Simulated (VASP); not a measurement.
A calculation with VASP 6.6.1 of Sr2HN (native input, structure from a POSCAR):

File INCAR:

```
PREC = Accurate
ENCUT = 550
EDIFF = 1E-7
ISMEAR = 0
SIGMA = 0.05
LREAL = False
LASPH = True
NELM = 80
ALGO = Normal
ISIF = 2
LWAVE = False
LCHARG = False
```

The input KPOINTS:

```
regular mesh
0
Gamma
  8 8 8
```

File POSCAR:

```
Sr2HN
1.0
    1.9067488437      1.1008619582      6.3022610000
   -1.9067488437      1.1008619582      6.3022610000
    0.0000000000     -2.2017239164      6.3022610000
Sr N H
2 1 1
Cartesian
    0.0000000000      0.0000000000      4.5138832694
    0.0000000000      0.0000000000     14.3928997306
    0.0000000000      0.0000000000      9.4533915000
    0.0000000000      0.0000000000      0.0000000000
```

Potentials or basis: VASP PAW LDA potentials, release 64 (Sr_sv_GW, N_GW, H_GW).

Run with:

```console
$ cat potpaw_LDA.64/Sr_sv_GW/POTCAR potpaw_LDA.64/N_GW/POTCAR potpaw_LDA.64/H_GW/POTCAR > POTCAR
$ mpirun -np 1 vasp_std > vasp.out
```

The cell comes from a database or a generator and needn't be the stable form of this composition.

Write the same calculation in another form: ASE script, structure typed inline.

As run:

Contents of run.py:

```python
from ase import Atoms
from ase.calculators.vasp import Vasp
from ase.dft.bandgap import bandgap

atoms = Atoms(
    ['Sr', 'Sr', 'N', 'H'],
    cell=[[1.9067488437, 1.1008619582, 6.302261], [-1.9067488437, 1.1008619582, 6.302261], [0.0, -2.2017239164, 6.302261]],
    scaled_positions=[[0.23874412, 0.23874412, 0.23874412], [0.76125588, 0.76125588, 0.76125588], [0.5, 0.5, 0.5], [0.0, 0.0, 0.0]],
    pbc=True,
)
calc = Vasp(
    directory='calc',
    xc='lda',
    pp='LDA',
    setups='gw',
    prec='Accurate',
    encut=550,
    ediff=1e-06,
    ismear=0,
    sigma=0.05,
    lreal=False,
    lasph=True,
    nelm=80,
    algo='Normal',
    isif=2,
    lwave=False,
    lcharg=False,
    kpts=[8, 8, 8],
    gamma=True,
)
atoms.calc = calc

print('energy (eV):', atoms.get_potential_energy())
print('free energy (eV):', atoms.get_potential_energy(force_consistent=True))
print('forces (eV/A):')
print(atoms.get_forces())
print('stress (eV/A^3, Voigt):', atoms.get_stress())
print('Fermi level (eV):', calc.get_fermi_level())
gap, top, bottom = bandgap(calc)
print('band gap (eV):', gap, 'from (spin, k, band)', top, 'to', bottom)
```

Potentials or basis: VASP PAW LDA potentials, release 64 (Sr_sv_GW, N_GW, H_GW).

Launch:

```bash
$ python run.py
```

Both were run:

|  | native input, structure from a POSCAR | ASE script, structure typed inline |
| --- | --- | --- |
| Pressure | -3.7 GPa | -3.7 GPa |
| Largest force | 0.244 eV/Å | 0.244 eV/Å |
| Band gap on the k mesh | 1.72 eV, indirect (least direct gap 1.72 eV) | 1.72 eV, indirect (least direct gap 1.72 eV) |

Keys that steer only the numerical path or the files written may differ.

Timing: of two timed runs behind this (LDA single point; inputs of 4 atoms), the shorter took 6.5 min of wall time and the longer 7.2 min, on one MPI rank of AMD EPYC 7R43 (Zen 3). The hosts were shared, so the times are rough.
